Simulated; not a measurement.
# TaS2: the equilibrium cell

The task: find the equilibrium cell of TaS2, and whether it has a gap.

Program: an electronic-structure code. Level of theory: DFT PBE+D3(BJ), scalar-relativistic, plane waves, PAW. These are calculated values, not measurements.

**1. Starting point**

Symmetry: P6_3/mmc, No. 194, hexagonal system. Conventional cell: a = 3.314 Å, b = 3.314 Å, c = 12.097 Å, α = 90.00°, β = 90.00°, γ = 120.00°. Ta (site symmetry -6m2) is surrounded by 6 S at 2.47 Å. S (site symmetry 3m) has 3 Ta at 2.47 Å as nearest neighbours.

Structure file:

```xyz
6
Lattice="3.3140 0.0000 0.0000 -1.6570 2.8700 0.0000 0.0000 0.0000 12.0970" Properties=species:S:1:pos:R:3 pbc="T T T"
Ta    0.0000    0.0000    3.0242
Ta    0.0000    0.0000    9.0727
S     0.0000    1.9133    1.4662
S     1.6570    0.9567    7.5147
S     0.0000    1.9133    4.5823
S     1.6570    0.9567   10.6308
```

The structure comes from the Crystallography Open Database.

(A quick probe on a coarse mesh, which set the mesh and smearing, is not shown.)

**3. Full relaxation**

Input file input.yaml:

```yaml
crystal:
  lattice:
    - [3.314, 0.0, 0.0]
    - [-1.657, 2.8700081881, 0.0]
    - [0.0, 0.0, 12.097]
  atoms:
    - { symbol: Ta, position: [0.0, 0.0, 0.25] }
    - { symbol: Ta, position: [0.0, 0.0, 0.75] }
    - { symbol: S, position: [0.3333333333, 0.6666666667, 0.1212] }
    - { symbol: S, position: [0.6666666667, 0.3333333333, 0.6212] }
    - { symbol: S, position: [0.3333333333, 0.6666666667, 0.3788] }
    - { symbol: S, position: [0.6666666667, 0.3333333333, 0.8788] }
basis:
  ecutwfc: 420
kpoints:
  mp_grid: { grid: [12, 12, 4] }
hamiltonian:
  xc: pbe
  dispersion: d3bj
scf:
  occupations: { method: gaussian, width: 0.1 }
output:
  forces: true
  stress: true
  eigenvalues: true
  write_density: true
  write_potential: true
  elf: true
  volumetric_format: npy
relax:
  adjacent_minimum: "off"
  f_tol: 0.005
  max_steps: 80
  cell: { stress_tol: 0.05 }
```

On the command line:

```sh
dft run input.yaml --threads 1 --pin off --max-ram 2560MiB --backend cpu --events-out ev --progress --plain --runs-dir out
```

What does the calculation give? Wanted: relaxed cell; volume; energy, smearing taken to zero; gap on the mesh; remaining pressure.

**Answer**, as computed:

```
                      quantity                                                                        value
                  relaxed cell  a = 3.300 Å, b = 3.300 Å, c = 11.740 Å, α = 90.00°, β = 90.00°, γ = 120.00°
          space group (0.01 Å)                                                           P6_3/mmc (No. 194)
                        volume                                                                18.46 Å³/atom
energy, smearing taken to zero                                                           -3913.5845 eV/atom
               gap on the mesh                                                                 none (metal)
            remaining pressure                                                                    -0.01 GPa
```

**Reading.** Relaxation lowered the volume by 3.7 %. The shape changed too: the edges of the input's cell moved by -0.4, -0.4, -3.0 %. Measured lattice constant a of TaS2: 3.315 Å (a printed reference work, data compilation). This calculation gives 3.300 Å (-0.4 %). That is the cell relaxed with PBE+D3(BJ), without thermal expansion or zero-point motion. It is a metal on this mesh. The runs treat Ta without spin-orbit coupling.

**Sources of the measured values.**

From a printed reference work, data compilation, for a bulk crystal of TaS2: lattice constant a 3.315 Å.
